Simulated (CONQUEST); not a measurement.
**ZrSe2 under changes of volume**

One of the cells (25.784 Å³/atom); the others are scaled copies at fixed shape and fractional positions:

```
Zr Se
1.0
     3.79800    0.00000    0.00000
     0.00000    6.19200    0.00000
     0.00000    0.00000    6.57833
Zr Se
2 4
Direct
  0.00000 0.00000 0.00000
  0.50000 0.00000 0.50000
  0.00000 0.75000 0.33333
  0.50000 0.75000 0.83333
  0.00000 0.25000 0.66667
  0.50000 0.25000 0.16667
```

| Property | Result |
| --- | --- |
| Program | CONQUEST 1.3 |
| Functional | PBEint |
| Potentials or basis | PseudoDojo NC PBEsol, SZP, grid of 36 × 60 × 64 points |
| k mesh | 6 × 4 × 4 |
| Occupations | fermi-dirac, width 0.027 eV |
| Spin | no spin polarisation |

```csv
volume (Å³/atom),energy over the lowest point (meV/atom),pressure (GPa),gap on the mesh (eV),largest force (eV/Å)
24.237,36.68,6.8,0.08,1.324
24.753,18.16,4.6,0.12,1.043
25.268,6.39,2.7,0.15,0.781
25.784,0.75,1.0,0.17,0.549
26.300,0.00,-0.5,0.20,0.324
26.815,?,?,?,?
27.331,11.99,-3.1,0.25,0.075
```

Task: What does the run at 26.815 Å³/atom give?

Result: Energy over the lowest point 3.84 meV/atom; pressure -1.9 GPa; gap on the mesh 0.22 eV; largest force 0.112 eV/Å.

Worked out: A Birch-Murnaghan fit of order 3 (a polynomial in V^(-2/3)) to the other rows has its minimum at 26.10 Å³/atom with B0 = V·E''(V) = 75 GPa and B' = 5.7 at fixed shape and positions, which overstates the stiffness. It gives 4.02 meV/atom at 26.815 Å³/atom, against the run's 3.84, and -dE/dV = -1.9 GPa, against -1.9.

Energies are extrapolated to zero smearing.

Caveats: the potentials were made for another functional, which shifts forces and pressure; the atomic basis is small; the basis of atomic orbitals isn't converged, which shifts pressures, moduli and gaps.

A mesh can miss the band edges. Spin-orbit coupling on Se, Zr is left out.

Timing: 7 timed runs behind this (PBEint equation of state) took 25 to 29 s of wall time each (median 27 s), on one thread of AMD EPYC 9R45 (Zen 5). Launch command: `Conquest`. The hosts were shared with other jobs.
